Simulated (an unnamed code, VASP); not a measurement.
**Two plane-wave programs on HfS2**

```xyz
3
Lattice="3.6397 0.0000 0.0000 -1.8198 3.1520 0.0000 0.0000 0.0000 6.0556" Properties=species:S:1:pos:R:3 pbc="T T T"
Hf    0.0000    0.0000    0.0000
S     0.0000    2.1014    1.4294
S     1.8198    1.0507    4.6262
```

The cell is a database's computed one.

Alike in both runs: task single point; functional PBE; k mesh 8 × 8 × 5; occupations gaussian, width 0.017 eV; no spin polarisation.

|  | VASP | unnamed code |
| --- | --- | --- |
| version | VASP 6.6.1 | unnamed code |
| potentials or method | VASP PAW PBE potentials, release 64 (Hf_pv, S) | unnamed-code PAW |
| plane-wave cutoff (eV) | 520 | 420 |
| valence electrons in the cell | 22 | 38 |

|  | VASP | unnamed code | unnamed code less VASP |
| --- | --- | --- | --- |
| gap on the k mesh at the Fermi level (eV) | 1.22 | 1.20 | -0.017 |
| least direct gap on the mesh (eV) | 1.93 | 1.92 | -0.011 |
| pressure (GPa) | 1.3 | 1.9 | +0.56 |
| largest component of the traceless stress (GPa) | 0.65 | 0.56 | -0.091 |
| rms of the force components (eV/Å) | 0.070 | 0.102 | +0.0314 |

Atom by atom the forces differ by 0.031 eV/Å (rms over components). With one functional, cell and mesh, what is left measures potentials, basis and numerics. The two sets of potentials don't hold the same shells in valence.

Caveats: spin-orbit coupling is left out, which moves the levels of the heavy elements; this functional lacks dispersion, which binds the layers, so the pressure and a relaxed spacing across them are unreliable; an odd mesh through Γ misses points on the zone boundary, where band edges often lie (VASP); odd divisions of the mesh miss points on the zone boundary, where band edges often lie, so the gap on the mesh can be too wide (unnamed code). Expect the measured gap to be larger: semilocal functionals such as PBE lack the derivative discontinuity.

Run times:

|  | VASP | unnamed code |
| --- | --- | --- |
| wall time | not given | 2.4 s |
| run on | 1 core | 2 threads |
| processor | Intel Xeon Platinum 8259CL (Skylake/Cascade Lake) | Intel Xeon at 2.7 GHz |
| launch command | `mpirun -np 1 vasp_std > vasp.out` | `dft run input.yaml --threads 2 --pin off --max-ram 5632MiB --backend cpu --events-out ev --progress --plain --runs-dir out` |

Each run was timed once on a host shared with other jobs, which can slow it. A time includes anything else that the run computed. The unnamed code was a development build.
